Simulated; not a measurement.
## AgBr: the effect of functional

The system is AgBr.

```
Ag Br
1.0
     0.00000    2.90792    2.90792
     2.90792    0.00000    2.90792
     2.90792    2.90792    0.00000
Ag Br
1 1
Direct
  0.00000 0.00000 0.00000
  0.50000 0.50000 0.50000
```

The cell isn't the ideal one: volume scaled by 1.04.

Alike in all runs:

* Program: an electronic-structure code
* Task: single point
* Potentials or basis: all-electron LAPW, scalar-relativistic
* Cutoff: 207 eV (chosen from the basis error)
* Basis error allowed: 0.001 eV/atom
* k mesh: 8 × 8 × 8
* Occupations: fermi-dirac, width 0.05 eV
* Spin: no spin polarisation

```csv
functional,gap on the mesh (eV),pressure (GPa)
LDA,?,?
PBEsol,0.52,-3.2
r2SCAN,1.30,-0.7
```

**Question.** What does the run with functional LDA give?

**Answer.** gap on the mesh 0.39 eV; pressure -5.6 GPa.

A k mesh can miss the band edges.

Wall-clock times with 2 atoms in the input: LDA single point, 7.5 s; PBEsol single point, 7.8 s; r2SCAN single point, 11 s. They ran on one thread of AMD EPYC 7R13 (Zen 3). Each time covers all that its run computed. The hosts were shared with other jobs. The program was a development build.
